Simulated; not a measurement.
Method: DFT PBE, scalar-relativistic, plane waves, PAW. Cutoff 420 eV, Γ-centred meshes of about 0.25 Å⁻¹ or finer for metals and 0.3 Å⁻¹ for insulators (2π included), Gaussian smearing. No spin polarisation.

These are static total energies at zero pressure.

Compare these two cells of RbBr, each relaxed at this level.

A.

```xyz
2
Lattice="4.1955 0.0000 0.0000 0.0000 4.1955 0.0000 0.0000 0.0000 4.1955" Properties=species:S:1:pos:R:3 pbc="T T T"
Rb    0.0000    0.0000    0.0000
Br    2.0977    2.0977    2.0977
```

B.

```xyz
2
Lattice="0.0000 3.5085 3.5085 3.5085 0.0000 3.5085 3.5085 3.5085 0.0000" Properties=species:S:1:pos:R:3 pbc="T T T"
Rb    3.5085    3.5085    3.5085
Br    0.0000    0.0000    0.0000
```

Question: Which form is favoured at zero pressure, and by what margin per atom?

Answer: B is lower, by 55 meV/atom. A has the caesium chloride type, space group Pm-3m (No. 221), 36.9 Å³/atom and a gap of 3.92 eV on its mesh; B has the rock salt type, space group Fm-3m (No. 225), 43.2 Å³/atom and a gap of 4.19 eV. Counting Br atoms around Rb (those within 1.25 times the shortest such distance or 1.15 times the sum of covalent radii), A has Rb 8 and B has Rb 6. The lower one is the more open, so pressure narrows the difference. Both come from trial cells of a structure search. B has the structure into which a cell as deposited in COD relaxes.

Kohn–Sham gaps at this level usually fall short of measured ones. With atoms moved at random, B came back. A had no clear such test and can be a saddle point.

Wall-clock times, where recorded: PBE cell relaxation (6 runs, 2 to 8 atoms), 5.2 s to 14 min each on one thread; PBE phonon run, 12 min on 3 threads. They ran on Arm Neoverse N1. Launch command of the longest: `dft run input.yaml --threads 1 --pin off --max-ram 2560MiB --backend cpu --events-out ev --progress --plain --runs-dir out`. This isn't a like-for-like benchmark. The hosts were shared, and the program was a development build.
